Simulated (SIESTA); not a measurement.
# SrC2 under changes of volume

One of the cells (19.470 Å³/atom); the others are scaled copies at fixed shape and fractional positions:

```
Sr C
1.0
    -2.07077    2.07077    3.40540
     2.07077   -2.07077    3.40540
     2.07077    2.07077   -3.40540
Sr C
1 2
Cartesian
  0.0000 0.0000 0.0000
  0.0000 0.0000 4.0048
  0.0000 0.0000 2.8061
```

```yaml
Program: SIESTA 5.4.2
Functional: PBEsol
Potentials_or_basis: PseudoDojo 0.4 standard (PBEsol files)
Basis: DZP (energy shift 0.003 Ry; two zetas on semicore shells; d shell added on Sr)
Grid_cutoff: 500 Ry
Energy_shift: 0.003 Ry
k_mesh: 9 × 9 × 9
Occupations: fermi-dirac, width 0.05 eV
Spin: no spin polarisation
```

| volume (Å³/atom) | energy over the lowest point (meV/atom) | pressure (GPa) | gap on the mesh (eV) | largest force (eV/Å) |
| --- | --- | --- | --- | --- |
| 17.943 | 140.03 | 16.6 | 1.77 | 13.976 |
| 18.325 | ? | ? | ? | ? |
| 18.707 | 73.17 | 11.6 | 1.84 | 11.791 |
| 19.470 | 27.69 | 7.6 | 1.89 | 9.832 |
| 19.852 | 11.82 | 5.8 | 1.92 | 8.929 |
| 20.234 | 0.00 | 4.2 | 1.94 | 8.073 |

Task: What does the run at 18.325 Å³/atom give?

Result: Energy over the lowest point 103.68 meV/atom; pressure 14.0 GPa; gap on the mesh 1.80 eV; largest force 12.852 eV/Å.

Worked out: A Birch-Murnaghan fit of order 3 (a polynomial in V^(-2/3)) to the other rows has no minimum within the range. It gives 103.68 meV/atom at 18.325 Å³/atom, against the run's 103.68, and -dE/dV = 14.0 GPa, against 14.0. A straight line through the other rows of the gap, of slope 1.41 eV per unit of ln V, gives 1.80 eV, against the run's 1.80.

Energies are extrapolated to zero smearing.

Caveats: an odd mesh through Γ misses points on the zone boundary, where band edges often lie; the basis of atomic orbitals isn't converged, which shifts pressures, moduli and gaps; forces of over 1 eV/Å show positions far from the minimum, so gaps and moduli don't describe the material at rest. Spin-orbit coupling on Sr is left out.

Run times: 6 timed runs behind this (PBEsol single point; inputs of 3 atoms) took 29 to 33 s of wall time each (median 31 s), on one thread of Arm Neoverse V2. Launch command of the longest: `siesta SrC2.fdf > SrC2.out 2>&1`. The hosts were shared with other jobs, which can slow a run.
